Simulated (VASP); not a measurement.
Write an ASE script for VASP 6.6.1 that does the following.

- Task: single point
- Functional: B3LYP
- Dispersion: D4
- Potentials or basis: VASP PAW PBE potentials, release 64 (As, Al)
- Cutoff: 520 eV
- k mesh: 4 × 4 × 4
- Occupations: fermi-dirac, width 0.1 eV
- Spin: no spin polarisation
- Grid for exact exchange (PRECFOCK): Fast
- Exchange at q = 0: default
- Further INCAR settings: ALGO = Normal; EDIFF = 1.00e-06; NBANDS = 11

AlAs:

```
As Al
1.0
     0.00000    2.75282    2.75282
     2.75282    0.00000    2.75282
     2.75282    2.75282    0.00000
As Al
1 1
Direct
  0.75000 0.75000 0.75000
  0.00000 0.00000 0.00000
```

The cell isn't the ideal one: volume scaled by 0.92.

The input as run:

run.py

```python
from ase import Atoms
from ase.calculators.vasp import Vasp
from ase.dft.bandgap import bandgap

atoms = Atoms(
    ['As', 'Al'],
    cell=[[0.0, 2.7528154137, 2.7528154137], [2.7528154137, 0.0, 2.7528154137], [2.7528154137, 2.7528154137, 0.0]],
    scaled_positions=[[0.75, 0.75, 0.75], [0.0, 0.0, 0.0]],
    pbc=True,
)
calc = Vasp(
    directory='calc',
    xc='b3lyp',
    pp='PBE',
    setups='recommended',
    prec='Accurate',
    encut=520,
    ediff=1e-06,
    ismear=-1,
    sigma=0.1,
    lreal=False,
    lasph=True,
    nelm=80,
    algo='Normal',
    isif=2,
    lwave=False,
    lcharg=False,
    precfock='Fast',
    ivdw=13,
    kpts=[4, 4, 4],
    gamma=True,
    nbands=11,
)
atoms.calc = calc

print('energy (eV):', atoms.get_potential_energy())
print('free energy (eV):', atoms.get_potential_energy(force_consistent=True))
print('forces (eV/A):')
print(atoms.get_forces())
print('stress (eV/A^3, Voigt):', atoms.get_stress())
print('Fermi level (eV):', calc.get_fermi_level())
gap, top, bottom = bandgap(calc)
print('band gap (eV):', gap, 'from (spin, k, band)', top, 'to', bottom)
```

Potentials or basis: VASP PAW PBE potentials, release 64 (As, Al).

Run with:

```sh
$ python run.py
```

It gave:

```
Pressure                   : 6.7 GPa
Band gap on the k mesh     : 2.66 eV, indirect (least direct gap 4.18 eV)
Dispersion energy per atom : -0.597 eV
```

Caveat: the k mesh is coarse (spacing up to 0.49 Å⁻¹), so the values aren't converged, least of all with exact exchange; the PAW data sets were made with another functional, which shifts forces and pressure a little.

Wall time 43 s on 1 thread of Intel(R) Xeon(R) Platinum 8488C (Sapphire Rapids) (shared host), peak memory 0.16 GiB.
